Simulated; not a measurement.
**ZrSeS under changes of volume**

One of the cells (25.311 Å³/atom); the others are scaled copies at fixed shape and fractional positions:

```
CELL_PARAMETERS angstrom
3.75002 0.00000 0.00000
-1.87501 3.24762 0.00000
0.00000 0.00000 6.23482
ATOMIC_POSITIONS crystal
Zr 0.00000 0.00000 0.01251
Se 0.66667 0.33333 0.75338
S 0.33333 0.66667 0.23411
```

The cell comes from a database or a generator and needn't be the stable form of this composition.

| Property | Result |
| --- | --- |
| Program | unnamed code |
| Functional | r2SCAN |
| Potentials or basis | all-electron LAPW, scalar-relativistic |
| Cutoff | 213 eV (chosen from the basis error) |
| Basis error allowed | 0.002 eV/atom |
| k mesh | 8 × 8 × 5 |
| Occupations | fermi-dirac, width 0.05 eV |
| Spin | no spin polarisation |

```csv
volume (Å³/atom),energy over the lowest point (meV/atom),pressure (GPa),gap on the mesh (eV),largest force (eV/Å)
23.792,26.76,6.0,0.94,0.750
24.298,11.40,3.8,0.97,0.474
24.804,2.70,1.8,1.00,0.218
25.311,0.00,0.0,1.02,0.021
25.817,2.72,-1.7,1.04,0.242
26.323,?,?,?,?
26.829,22.40,-4.5,1.08,0.640
```

Task: What does the run at 26.323 Å³/atom give?

Result: Energy over the lowest point 10.34 meV/atom; pressure -3.1 GPa; gap on the mesh 1.06 eV; largest force 0.448 eV/Å.

Worked out: A Birch-Murnaghan fit of order 3 (a polynomial in V^(-2/3)) to the other rows has its minimum at 25.30 Å³/atom with B0 = V·E''(V) = 86 GPa and B' = 4.1 at fixed shape and positions, which overstates the stiffness. It gives 10.35 meV/atom at 26.323 Å³/atom, against the run's 10.34, and -dE/dV = -3.1 GPa, against -3.1. A straight line through the other rows of the gap, of slope 1.15 eV per unit of ln V, gives 1.06 eV, against the run's 1.06.

Energies are extrapolated to zero smearing.

Caveats: an odd mesh through Γ misses points on the zone boundary, where band edges often lie. Spin-orbit coupling on Se, Zr is left out.

Timing: 7 timed runs behind this (r2SCAN single point; inputs of 3 atoms) took 27 to 37 s of wall time each (median 27 s), on 2 threads of Arm Neoverse V1. Launch command: `dft run input.yaml --threads 2 --pin off --max-ram 6144MiB --backend cpu --events-out ev --progress --plain --runs-dir out`. The hosts were shared with other jobs. The program was a development build.
